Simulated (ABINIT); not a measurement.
The system is AlP.

```
P Al
1.0
     0.00000    2.72550    2.72550
     2.72550    0.00000    2.72550
     2.72550    2.72550    0.00000
P Al
1 1
Direct
  0.75000 0.75000 0.75000
  0.00000 0.00000 0.00000
```

Base run:

- Program: ABINIT 10.8.3 (patched build)
- Functional: r2SCAN
- Potentials or basis: JTH PAW PBE v2.0
- Cutoff: 653 eV
- k mesh: 8 × 8 × 8
- Occupations: fermi-dirac, width 0.05 eV
- Spin: no spin polarisation

Its results: band gap on the k mesh 1.92 eV, indirect (least direct gap 4.01 eV).

Question: The run is repeated on the same cell with these changes: functional from r2SCAN to TB-mBJ; potentials or basis from JTH PAW PBE v2.0 to JTH PAW LDA v2.0. What comes out?

Answer: Band gap on the k mesh 2.38 eV, indirect (least direct gap 4.28 eV).

Caveats: the constant c of TB-mBJ comes from the pseudo density here, which moves gaps by up to 0.3 eV between sets of potentials (some runs).

Wall times with 2 atoms in the input: r2SCAN band structure, 2.8 min; TB-mBJ band structure, 3.7 min. They ran on one thread of Intel Xeon 6975P-C (Granite Rapids). The times give a sense of scale, and aren't a controlled comparison. The hosts were shared, so the times are rough.
